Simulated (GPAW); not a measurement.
## FeSi2 (Linzhiite) in GPAW: convergence with plane-wave cutoff (eV)

The system is FeSi2 (Linzhiite).

```
Fe Si
1.0
     2.68400    0.00000    0.00000
     0.00000    2.68400    0.00000
     0.00000    0.00000    5.12800
Fe Si
1 2
Direct
  0.00000 0.00000 0.00000
  0.50000 0.50000 0.73000
  0.50000 0.50000 0.27000
```

| Quantity | Value |
| --- | --- |
| Program | GPAW 26.7.0 |
| Task | hyperfine couplings |
| Functional | PBE |
| Potentials or basis | GPAW PAW data sets (gpaw-data 1.2.1) |
| Cutoff | 240 eV |
| Basis | pw |
| k mesh | 10 × 10 × 5 |
| Occupations | fermi-dirac, width 0.05 eV |
| Spin | collinear spin, ferromagnetic start |
| Starting moments | [3.0, 0.0, 0.0] μB |

These are the settings of the first run; the series varies plane-wave cutoff (eV), with any setting tied to it.

Hardware: 1 thread of Arm Neoverse V2 (shared host).

Question: The values tried are 240, 300, 370, 450, 530, 600, 720, loosest first. From which on does the largest force stay within 0.005 eV/Å of the tightest run that finished?

Answer: From 450 on.

| plane-wave cutoff (eV) | energy less the tightest run, at zero smearing (meV/atom) | pressure (GPa) | largest force (eV/Å) | largest site moment (μB) | SCF cycles | CPU time (s) | peak memory (GiB) |
| --- | --- | --- | --- | --- | --- | --- | --- |
| 240 | 141.26 | -1.49 | 0.609 | 0.09 | 17 | 24 | 0.14 |
| 300 | 86.06 | 5.58 | 0.602 | 0.08 | 17 | 32 | 0.15 |
| 370 | 61.24 | 3.96 | 0.598 | 0.09 | 18 | 35 | 0.16 |
| 450 | 19.41 | 4.50 | 0.606 | 0.09 | 18 | 49 | 0.18 |
| 530 | 5.58 | 5.63 | 0.604 | 0.09 | 17 | 55 | 0.19 |
| 600 | 4.21 | 5.76 | 0.602 | 0.09 | 17 | 61 | 0.21 |
| 720 | 0.00 | 5.55 | 0.603 | 0.09 | 17 | 89 | 0.24 |

Against the tightest run, the largest site moment stays within 0.02 μB from 240 on. Not settled before the last step: the energy (to 1 meV/atom), the pressure (to 0.1 GPa). The tightest run that finished is the yardstick and may itself not be fully converged.

Caveat, for the tightest run too: the dipolar part lacks the spin inside other atoms' spheres.
